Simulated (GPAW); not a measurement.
# TiAl3 (Pm-3m) in GPAW: notebook, part 3 of 3

GPAW 26.7.0. The steps go on from the part before.

## 5. Equation of state, LDA

Contents of run.py:

```python
from ase import Atoms
from ase.eos import EquationOfState
from ase.io import Trajectory
from ase.units import GPa
from gpaw import GPAW, PW

atoms = Atoms(['Ti', 'Al', 'Al', 'Al'],
              cell=[[3.95567125, 0.0, 0.0],
                    [0.0, 3.95567125, 0.0],
                    [0.0, 0.0, 3.95567125]],
              scaled_positions=[[0.0, 0.0, 0.0],
                                [0.0, 0.5, 0.5],
                                [0.5, 0.0, 0.5],
                                [0.5, 0.5, 0.0]],
              pbc=True)

traj = Trajectory('eos.traj', 'w')
volumes, energies = [], []
for x in [0.94, 0.96, 0.98, 1.0, 1.02, 1.04, 1.06]:
    a = atoms.copy()
    a.set_cell(atoms.cell * x**(1 / 3), scale_atoms=True)
    calc = GPAW(mode=PW(600),
                xc='LDA',
                kpts={'size': (7, 7, 7), 'gamma': True},
                occupations={'name': 'fermi-dirac', 'width': 0.05},
                nbands=23,
                convergence={'density': 1e-05, 'energy': 1e-05},
                maxiter=150,
                txt=f'eos-{x:.2f}.txt')
    a.calc = calc
    energies.append(a.get_potential_energy(force_consistent=True))
    volumes.append(a.get_volume())
    p = -a.get_stress()[:3].mean() / GPa
    calc.write(f'eos-{x:.2f}.gpw')
    traj.write(a)
    print(f'{x:.2f} {volumes[-1]:10.4f} A^3 {energies[-1]:14.6f} eV {p:9.3f} GPa', flush=True)

v0, e0, B = EquationOfState(volumes, energies, eos='birchmurnaghan').fit()
print(f'V0 = {v0:.4f} A^3, E0 = {e0:.6f} eV, B0 = {B / GPa:.2f} GPa')
```

Potentials or basis: the program's PAW data sets (release 1.2.1) made for this functional, pw.

Run with:

```
$ OMP_NUM_THREADS=1 python run.py
```

Output:

```text
__  _  _
 | _ |_)|_||  |
 |__||  | ||/\| - 26.7.0

Input parameters:
  mode=PW(ecut=600.0),
  convergence={'density': 1e-05, 'energy': 1e-05},
  kpts=MonkhorstPack(size=(7, 7, 7), gamma=True),
  maxiter=150,
  nbands=23,
  occupations=Occupations(name='fermi-dirac', width=0.05),
  xc=XC(name='LDA')

Diagonalizing LCAO Hamiltonian
Converting LCAO to pw mode
   .---------.
  /|         |
 * |         |
 |Al         |
 | |         |
 | .--Al-----.
 |/    Al   /
 Ti--------*

Atoms  # Å, Bohr magnetons
|   | symbol |        x |        y |        z |    initial magnetic moments |
|---|--------|----------|----------|----------|-----------------------------|
| 0 |     Ti | 0.000000 | 0.000000 | 0.000000 | ( 0.0000,  0.0000,  0.0000) |
| 1 |     Al | 0.000000 | 1.937460 | 1.937460 | ( 0.0000,  0.0000,  0.0000) |
| 2 |     Al | 1.937460 | 0.000000 | 1.937460 | ( 0.0000,  0.0000,  0.0000) |
| 3 |     Al | 1.937460 | 1.937460 | 0.000000 | ( 0.0000,  0.0000,  0.0000) |

Unit cell  # Å
| periodic |        x |        y |        z |  lengths |    angles |
|----------|----------|----------|----------|----------|-----------|
|      yes | 3.874921 | 0.000000 | 0.000000 | 3.874921 | 90.000000 |
|      yes | 0.000000 | 3.874921 | 0.000000 | 3.874921 | 90.000000 |
|      yes | 0.000000 | 0.000000 | 3.874921 | 3.874921 | 90.000000 |

Number of symmetries: 48
Symmetry operations  # r_c * U_cc + t_c -> r_c
|    | kind |            matrix            |
|----|------|------------------------------|
|  0 |  E   |  1, 0, 0,  0, 1, 0,  0, 0, 1 |
|  1 |  σ   |  1, 0, 0,  0, 1, 0,  0, 0,-1 |
|  2 |  σ   |  1, 0, 0,  0, 0, 1,  0, 1, 0 |
[... 165 lines left out ...]
poisson solver:
  ecut: 4800.0  # eV

xc functional:
  name: None

convergence criteria:
- Maximum integral of absolute [dens]ity change: 1e-05 electrons / valence electron
- Maximum [total energy] change in last 3 cyles: 1e-05 eV / valence electron
- Maximum integral of absolute [eigenst]ate change: 4e-08 eV^2 / valence electron
maximum number of iterations: 150

SCF iterations
|iter     | |      energy | eigst |  dens |
|---------|-|-------------|-------|-------|
|iter:   1| |  -21.625617 | +0.23 |       |
|iter:   2| |  -21.608394 | -2.58 | -1.16 |
|iter:   3| |  -21.579811 | -2.47 | -1.19 |
|iter:   4| |  -21.549672 | -2.26 | -1.50 |
|iter:   5| |  -21.542021 | -3.22 | -1.95 |
|iter:   6| |  -21.542178 | -4.86 | -2.45 |
|iter:   7| |  -21.542181c| -6.22 | -3.46 |
|iter:   8| |  -21.542182c| -7.21 | -3.96 |
|iter:   9| |  -21.542183c| -8.15c| -4.78 |
|iter:  10| |  -21.542183c| -8.79c| -5.39c|

Converged in 10 steps
Energy contributions relative to reference atoms: (reference = -42909.212981)

Energy contributions:
  Kinetic:          34.389687
  Coulomb:         -23.829055
  Zero:             -0.091228
  External:          0.000000
  Xc:              -32.000244
  Entropy:          -0.022683
  Spinorbit:         0.000000
  ----------------------------
  Free energy:     -21.553524
  Extrapolated:    -21.542183

dipole moment: (-18.992958, -18.992958, -18.992958)  # |e|*Ang

Fermi level: 8.971
Eigenvalues  # (at kpt = [0.000, 0.000, 0.000])
| band index |      eig [eV] | occ [0-2] |
|------------|---------------|-----------|
|          0 |       -47.319 |     2.000 |
|        ... |               |           |
|          2 |       -23.965 |     2.000 |
|          3 |       -23.965 |     2.000 |
|          4 |        -2.269 |     2.000 |
|          5 |         5.643 |     2.000 |
|          6 |         5.643 |     2.000 |
|          7 |         6.700 |     2.000 |
[... 8 lines left out ...]
|         16 |        14.875 |     0.000 |
|         17 |        14.875 |     0.000 |
|        ... |               |           |
|         22 |        18.090 |     0.000 |

No gap
No difference between direct/indirect transitions

Stress tensor  # eV/Ang^3
|         x |         y |         z |
|-----------|-----------|-----------|
| -0.022916 |  0.000000 |  0.000000 |
|  0.000000 | -0.022916 |  0.000000 |
|  0.000000 |  0.000000 | -0.022916 |

# Writing to eos-0.94.gpw (mode='')
```

eos-0.98.txt:

```text
SCF iterations
|iter     | |      energy | eigst |  dens |
|---------|-|-------------|-------|-------|
|iter:   1| |  -21.654342 | +0.21 |       |
|iter:   2| |  -21.634232 | -2.59 | -1.15 |
|iter:   3| |  -21.592876 | -2.50 | -1.18 |
|iter:   4| |  -21.564420 | -2.39 | -1.48 |
|iter:   5| |  -21.561552 | -3.44 | -2.02 |
|iter:   6| |  -21.561673 | -4.65 | -2.48 |
[... 43 lines left out ...]
|         17 |        14.222 |     0.000 |
|        ... |               |           |
|         22 |        17.291 |     0.000 |

No gap
No difference between direct/indirect transitions

Stress tensor  # eV/Ang^3
|        x |        y |        z |
|----------|----------|----------|
| 0.008926 | 0.000000 | 0.000000 |
| 0.000000 | 0.008926 | 0.000000 |
| 0.000000 | 0.000000 | 0.008926 |

# Writing to eos-0.98.gpw (mode='')
```

It took 1.8 min on 1 thread of Arm Neoverse V2, shared host; peak memory 0.29 GiB.

Results:

* Equilibrium volume: 15.01 Å³/atom
* Bulk modulus: 117 GPa
* Pressure derivative of the bulk modulus: 4.1

Energy against volume, from the lowest point:
```tsv
volume (Å³/atom)	energy (meV/atom)
14.545	5.01
14.855	0.06
15.164	0.00
15.474	4.41
15.783	12.79
16.093	24.81
16.402	40.02
```

## 6. The runs side by side

```tsv
task	level	potentials or basis	band path	band points	pressure (GPa)
equation of state	r2SCAN	GPAW PAW data sets (gpaw-data 1.2.1), pw	-	-	-
band structure	PBEsol	PAW data sets generated in the run's folder for this functional, pw	GXMGRX,MR	60	-0.5
band structure	LDA	the program's PAW data sets (release 1.2.1) made for this functional, pw	GXMGRX,MR	60	-3.6
equation of state	LDA	the program's PAW data sets (release 1.2.1) made for this functional, pw	-	-	-
```

Alike in all rows: no spin polarisation; cell as given; k mesh 7 × 7 × 7; cutoff (eV) 600; smearing fermi-dirac 0.05 eV.

Caveats: the PAW data sets were made with another functional, which shifts forces and pressure a little (some runs).

Total energies depend on the potentials used, so only differences within one code and one set of settings carry meaning.
